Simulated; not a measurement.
**SmB2: equation of state with PBE**

SmB2:

```
Sm B
1.0
     3.33414    0.00000    0.00000
    -1.66707    2.88745    0.00000
     0.00000    0.00000    4.03079
Sm B
1 2
Direct
  0.00000 0.00000 0.00000
  0.66667 0.33333 0.50000
  0.33333 0.66667 0.50000
```

The cell comes from a database or a generator and needn't be the stable form of this composition.

```json
{
  "Program": "unnamed code",
  "Task": "equation of state",
  "Functional": "PBE",
  "Potentials or basis": "built-in PAW",
  "Cutoff": "420 eV",
  "Density cutoff": "1680 eV",
  "k mesh": "9 × 9 × 7",
  "Occupations": "fermi-dirac, width 0.05 eV",
  "Spin": "collinear spin, ferromagnetic start",
  "Starting moments": "[5.0, 0.0, 0.0] μB"
}
```

```
Equilibrium volume                        : 12.64 Å³/atom
Bulk modulus at fixed shape and positions : 126 GPa
Pressure derivative of the bulk modulus   : 3.7
```

Energy against volume, from the lowest point:
```csv
volume (Å³/atom),energy (meV/atom)
12.159,7.53
12.418,1.49
12.676,0.00
12.935,2.62
13.194,8.96
13.452,18.70
13.711,31.54
```

All runs of the series together: 100 s on 2 threads of Intel(R) Xeon(R) Processor @ 2.70GHz, with other jobs on the host.

Caveat: the cell was scaled at fixed shape and fractional positions, which overstates the stiffness of a crystal with free parameters, most of all of layers and chains; without U or exact exchange the f levels are misplaced, which can close gaps and shift moments and volumes. The state reached can hang on the start; a lower one may exist.
